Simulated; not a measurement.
La: one input, then a changed one

The cell is COD entry 9008503, as deposited and not checked against the literature; nothing was relaxed. It differs from other determinations. The listed cell was then made from it by scaling, straining or moving an atom.

First run: DFT, PBE, all-electron LAPW, scalar-relativistic.

Command: `dft run input.yaml --threads 1 --pin off --max-ram 2048MiB --backend cpu --events-out ev --progress --plain --runs-dir out` The run took 21 s on 1 thread of Arm Neoverse V1 (shared host), peak memory 0.38 GiB.

```yaml
crystal:
  lattice:
    - [3.6864304128, 0.0, 0.0]
    - [-1.8432152063, 3.1925423867, 0.0]
    - [0.0, 0.0, 5.967098765]
  atoms:
    - { symbol: La, position: [0.3333333333, 0.6666666667, 0.25] }
    - { symbol: La, position: [0.6666666667, 0.3333333333, 0.75] }
kpoints:
  mp_grid: { grid: [11, 11, 6] }
scf:
  occupations: { method: fermi_dirac, width: 0.05 }
hamiltonian:
  xc: pbe
  pseudopotentials: { kind: all_electron, lapw: { basis_error: 0.00025 } }
output:
  forces: true
  stress: true
  eigenvalues: true
```

Result: converged; pressure 1.90 GPa; no gap on the k mesh; 8 SCF iterations.

No spin–orbit coupling, which matters for the heavy atoms here.

The input is then changed:

```diff
@@ -10,5 +10,6 @@
   mp_grid: { grid: [11, 11, 6] }
 scf:
-  occupations: { method: fermi_dirac, width: 0.05 }
+  occupations: { method: gaussian, width: 0.2 }
+  mixing: { algorithm: msr1, beta: 0.3 }
 hamiltonian:
   xc: pbe
```

Problem. What does the second run give?

Solution. It converged; energy at zero smearing -0.4 meV/atom from the first run; pressure 1.97 GPa; no gap on the k mesh; 8 SCF iterations.
